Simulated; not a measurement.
Crystal: LaS.

```
CELL_PARAMETERS angstrom
0.00000 2.92700 2.92700
2.92700 0.00000 2.92700
2.92700 2.92700 0.00000
ATOMIC_POSITIONS crystal
La 0.00000 0.00000 0.00000
S 0.50000 0.50000 0.50000
```

| Quantity | Value |
| --- | --- |
| Program | unnamed code |
| Task | relaxation of cell and atoms |
| Functional | PBEsol |
| Potentials or basis | built-in PAW |
| Cutoff | 420 eV (not typed: the program's choice for these potentials) |
| k mesh | 8 × 8 × 8 |
| Occupations | fermi-dirac, width 0.05 eV |
| Spin | no spin polarisation |

At the start: volume 25.08 Å³/atom.

Question: How do energy, volume and symmetry change on relaxing?

Answer: It ends after 4 steps and the volume is 24.47 Å³/atom (-2.4 %); space group Fm-3m (No. 225, to 0.05 Å).

Step by step:
```tsv
step	energy change (eV)	largest force (eV/Å)	volume (Å³)
1	0.0000	0.0000	50.15
2	-0.0080	0.0000	49.01
3	-0.0080	0.0000	48.95
4	-0.0080	0.0000	48.95
```

Final structure:
```yaml
crystal:
  lattice:
    - [0.00000, 2.90331, 2.90331]
    - [2.90331, 0.00000, 2.90331]
    - [2.90331, 2.90331, 0.00000]
  atoms:
    - { symbol: La, position: [0.00000, 0.00000, 0.00000] }
    - { symbol: S, position: [0.50000, 0.50000, 0.50000] }
```

Caveat: the plane-wave basis is chosen anew once the cell has moved, so the energies of steps on either side of that aren't comparable; the PAW data sets come from PBE, with cores solved anew for the run's functional, which leaves a small shift of forces and pressure.

Run time: the PBEsol cell relaxation behind this (2 atoms in its input) took 4.2 s of wall time on 2 threads of Arm Neoverse V1, with a peak memory of 0.33 GiB. The command was `dft run input.yaml --threads 2 --pin off --max-ram 5632MiB --backend cpu --events-out ev --progress --plain --runs-dir out`. The host was shared with other jobs. The program was a development build.
